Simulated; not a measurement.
# NbRh under changes of volume

One of the cells (15.383 Å³/atom); the others are scaled copies at fixed shape and fractional positions:

```
Rh Nb
1.0
     2.84200    0.00000    0.00000
     0.00000    2.84200    0.00000
     0.00000    0.00000    3.80900
Rh Nb
1 1
Cartesian
  1.4210 1.4210 1.9045
  0.0000 0.0000 0.0000
```

```yaml
Program: an electronic-structure code
Functional: LDA
Potentials_or_basis: built-in PAW
Cutoff: "420 eV (not typed: the program's choice for these potentials)"
k_mesh: 9 × 9 × 7
Occupations: fermi-dirac, width 0.05 eV
Spin: no spin polarisation
```

| volume (Å³/atom) | energy over the lowest point (meV/atom) | pressure (GPa) |
| --- | --- | --- |
| 14.460 | 16.84 | 10.4 |
| 14.767 | ? | ? |
| 15.075 | 0.00 | -1.1 |
| 15.383 | 7.03 | -6.0 |
| 15.690 | 22.96 | -10.4 |
| 15.998 | 46.81 | -14.3 |
| 16.306 | 77.77 | -17.8 |

What does the run at 14.767 Å³/atom give?

Energy over the lowest point 2.88 meV/atom; pressure 4.3 GPa.

Worked out: A Birch-Murnaghan fit of order 3 (a polynomial in V^(-2/3)) to the other rows has its minimum at 15.01 Å³/atom with B0 = V·E''(V) = 259 GPa and B' = 4.5 at fixed shape and positions, which overstates the stiffness. It gives 2.87 meV/atom at 14.767 Å³/atom, against the run's 2.88, and -dE/dV = 4.3 GPa, against 4.3.

Energies are extrapolated to zero smearing.

Caveats: the PAW data sets come from PBE, with cores solved anew for the run's functional, which leaves a small shift of forces and pressure.

Run times: 7 timed runs behind this (LDA single point; inputs of 2 atoms) took 1.2 to 1.8 s of wall time each (median 1.4 s), on 2 threads of AMD EPYC (Zen 3). Launch command: `dft run input.yaml --threads 2 --pin off --max-ram 5632MiB --backend cpu --events-out ev --progress --plain --runs-dir out`. The hosts were shared, and the program was a development build.
